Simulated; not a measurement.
A first try at a comparison of functionals at one structure of NaHg₂, space group P6/mmm, using the DFT code, driven from Python.

The script reads `nahg2.vasp`:
```text
NaHg2
1.0
   5.02900000    0.00000000    0.00000000
  -2.51450000    4.35524176    0.00000000
   0.00000000    0.00000000    3.23040000
Na Hg
1 2
Direct
   0.00000000    0.00000000    0.00000000
   0.33333333    0.66666667    0.50000000
   0.66666667    0.33333333    0.50000000
```

Script `nahg2_xc.py`:
```python
"""One structure of NaHg2 under several functionals."""

import csv
import warnings

import dft as az
from ase.io import read


def main() -> None:
    warnings.simplefilter("ignore", az.DeckWarning)

    atoms = read("nahg2.vasp", format="vasp")
    crystal = az.Crystal.from_ase(atoms)

    calc = (
        crystal.calculation()
        .basis(470)
        .kpoints(5, 5, 7)
        .occupations("fermi_dirac")
        .scf(max_iterations=3)
        .stress()
        .band_table()
    )

    rows = []
    for value in ["revpbe", "r2scan", "pbe", "rpbe"]:
        rep = calc.functional(value).run(threads=1, backend="cpu").report
        rows.append((value, rep["free_energy_ev"] / len(rep["lattice"]["sites"]), rep["n_iterations"], sum(rep["stress_gpa"][i][i] for i in range(3)) / 3, rep["gap_by_band_count_ev"], rep["n_kpoints"]))

    with open("xc.csv", "w", newline="") as handle:
        writer = csv.writer(handle)
        writer.writerow(["functional", "F/atom (eV)", "iterations", "P (GPa)", "gap by band count (eV)", "k-points"])
        writer.writerows([round(v, 5) if isinstance(v, float) else v for v in row] for row in rows)
    print(open("xc.csv").read())


if __name__ == "__main__":
    main()
```

```console
$ python nahg2_xc.py
Traceback (most recent call last):
  File "nahg2_xc.py", line 39, in <module>
    main()
    ~~~~^^
  File "nahg2_xc.py", line 28, in main
    rep = calc.functional(value).run(threads=1, backend="cpu").report
          ~~~~~~~~~~~~~~~~~~~~~~~~~~^^^^^^^^^^^^^^^^^^^^^^^^^^
  ...
dft.NonConvergedError: did not converge after 3 iterations: dr2 = 7.62e-4 (threshold 1.00e-7), under the density mixer `msr1`, which `scf.mixing.algorithm: auto` chose by the deck's other keys (type `scf.mixing.algorithm: msr1` to keep it); raise `scf.max_iter`, which need not help a stalled SCF, or adjust the mixing (`scf.mixing`) or, under a smearing, its width (`scf.occupations.width`, in either direction: another width is another result); this SCF holds its density and magnetisation to the symmetry operations that it keeps, and cannot end on a state that breaks one of them: if the state sought breaks one, re-run with `crystal.symmetry.detect: false`, without `crystal.symmetry.time_reversal: true`, on a non-collinear deck whose state breaks time reversal, with `crystal.symmetry.time_reversal: false` beside it (there exact exchange or a DFT+U term alone can polarise the run; a magnetic state wants starting moments), where the deck allows it (that run may end on another state, and need not converge either) — the other mixer that `auto` picks from is left to try (`scf.mixing.algorithm: broyden`); it can need more iterations, either can converge an SCF that the other leaves [...]
$ echo $?
1
```
(Library frames cut from the traceback.)

Find the fault and give the corrected script.

The fault: the SCF is allowed too few iterations. The change:

`nahg2_xc.py`
```python
"""One structure of NaHg2 under several functionals."""

import csv
import warnings

import dft as az
from ase.io import read


def main() -> None:
    warnings.simplefilter("ignore", az.DeckWarning)

    atoms = read("nahg2.vasp", format="vasp")
    crystal = az.Crystal.from_ase(atoms)

    calc = (
        crystal.calculation()
        .basis(470)
        .kpoints(5, 5, 7)
        .occupations("fermi_dirac")
        .scf(tolerance=1e-07)
        .stress()
        .band_table()
    )

    rows = []
    for value in ["revpbe", "r2scan", "pbe", "rpbe"]:
        rep = calc.functional(value).run(threads=1, backend="cpu").report
        rows.append((value, rep["free_energy_ev"] / len(rep["lattice"]["sites"]), rep["n_iterations"], sum(rep["stress_gpa"][i][i] for i in range(3)) / 3, rep["gap_by_band_count_ev"], rep["n_kpoints"]))

    with open("xc.csv", "w", newline="") as handle:
        writer = csv.writer(handle)
        writer.writerow(["functional", "F/atom (eV)", "iterations", "P (GPa)", "gap by band count (eV)", "k-points"])
        writer.writerows([round(v, 5) if isinstance(v, float) else v for v in row] for row in rows)
    print(open("xc.csv").read())


if __name__ == "__main__":
    main()
```

After the fix:

`python nahg2_xc.py` gives:
```text
functional,F/atom (eV),iterations,P (GPa),gap by band count (eV),k-points
revpbe,-9712.22872,7,4.05752,-4.23642,20
r2scan,-9715.02265,8,0.60977,-4.35023,20
pbe,-9704.67361,7,2.41896,-4.25788,20
rpbe,-9715.2624,8,4.54694,-4.24125,20
```

Reading the output:
- The cutoff lies under the one recommended for these potentials in some of the runs.
- Under the recommended cutoff a pressure can be off by several GPa, even in sign.
- The mesh is modest for a metal, so energies can be off by several to tens of meV an atom and pressures by half a GPa or more; differences at equal mesh fare better.
- The program warned that this SCF threshold is loose for forces or stresses.
- A gap by band count of zero or less means overlapping bands, a metal, and at an odd count of electrons it is no gap at all.
- Pressure is positive in compression.
- The structure is a deposited one; some such entries were measured under pressure or heat, so a shift against it needn't be the functional's error alone.
- Levels are Kohn-Sham eigenvalues on this mesh, without spin-orbit coupling.
- Total energies of different functionals can't be compared; pressures, moments and gaps at this one structure can.
- The script silences the warnings on its input, which a real study should read.

(Lines on the test bed's own set-up are left out of the output.)

Time and hardware: 7 timed runs behind this (inputs of 3 atoms; 2 unconverged or failed) lasted 1.7 to 20 s of wall time each (median 3.3 s), on one thread (processor not recorded). The program was a development build.
